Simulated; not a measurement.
# ZrB: equation of state with LDA

Crystal: ZrB.

```
Zr B
1.0
     0.00000    2.32500    2.32500
     2.32500    0.00000    2.32500
     2.32500    2.32500    0.00000
Zr B
1 1
Direct
  0.00000 0.00000 0.00000
  0.50000 0.50000 0.50000
```

```
Program             : unnamed code
Task                : equation of state
Functional          : LDA
Potentials or basis : all-electron LAPW, scalar-relativistic
Basis error allowed : 0.001 eV/atom
k mesh              : 10 × 10 × 10
Occupations         : fermi-dirac, width 0.05 eV
Spin                : no spin polarisation
```

```yaml
Equilibrium_volume: "14.08 Å³/atom (rough: see the caveat)"
Bulk_modulus: 180 GPa (rough)
```

Energy against volume, from the lowest point:
| volume (Å³/atom) | energy (meV/atom) |
| --- | --- |
| 11.814 | 243.11 |
| 12.065 | 180.20 |
| 12.317 | 127.26 |
| 12.568 | 83.51 |
| 12.819 | 48.19 |
| 13.071 | 20.56 |
| 13.322 | 0.00 |

All runs of the series together: 46 s on 1 thread of Arm Neoverse V2, on a shared host.

Caveat: the minimum lies near or beyond the end of the volumes run.
